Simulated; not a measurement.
Density of states of Ta₂CS₂ (P-3m1, a = 3.286 Å, b = 3.286 Å, c = 8.866 Å, α = 90.00°, β = 90.00°, γ = 120.00°), in states per eV and primitive cell, averaged over bins of 0.5 eV. Computed with DFT r2SCAN, scalar-relativistic, plane waves, PAW.

Settings: cutoff 500 eV, Γ-centred mesh 12×12×4 on the computed 5-atom cell, Gaussian smearing of 0.10 eV; no spin polarisation.

The cell is relaxed at this level. The states (both spins) are summed by tetrahedra on a 18×18×6 mesh at the self-consistent density. Energies are bin centres; the table starts no lower than −8 eV and ends at 6 eV, or lower where the solved bands end.

It is a metal at this level.

```
E − E_F (eV) total Ta 5d S 3p C 2p Ta 6s
       -7.60   0.68   0.23  0.12  0.20   0.08
       -7.10   1.34   0.45  0.21  0.43   0.13
       -6.60   1.85   0.60  0.26  0.65   0.15
       -6.10   1.85   0.56  0.55  0.51   0.13
       -5.60   2.33   0.65  0.85  0.57   0.16
       -5.10   6.57   2.31  2.17  1.85   0.02
       -4.60   3.44   1.26  1.26  0.75   0.01
       -4.10   3.37   1.15  1.63  0.41   0.02
       -3.60   3.25   0.92  1.92  0.20   0.03
       -3.10   3.91   1.02  2.42  0.22   0.04
       -2.60   4.54   1.10  2.88  0.29   0.04
       -2.10   2.02   0.56  1.19  0.15   0.02
       -1.60   1.60   0.48  0.87  0.19   0.01
       -1.10   1.19   0.60  0.45  0.11   0.01
       -0.60   1.39   0.82  0.41  0.11   0.01
       -0.10   0.97   0.52  0.32  0.10   0.00
        0.40   1.33   0.86  0.34  0.09   0.01
        0.90   1.19   0.84  0.24  0.07   0.01
        1.40   1.16   0.86  0.20  0.06   0.01
```

The columns after the total are the main Löwdin projections on the occupied valence shells of the potentials; 4 others are left out. The rest of the total lies in those, in shells that are empty in the free atom, which aren't projected, and between the atoms.

Spin-orbit coupling is left out, which matters for the bands of heavy elements. The cell holds layers, and where no dispersion correction was added their binding is poorly described.

Whether Ta2CS2 exists in this form wasn't checked.

Run times: 4 timed runs behind this took 5.5 s to 2.1 min of wall time each, on 1 to 10 threads of Intel Xeon Platinum 8259CL (Skylake/Cascade Lake), where recorded. Among them: r2SCAN single point, 2.1 min on one thread. Some hosts were shared, so the times are rough. The program was a development build.
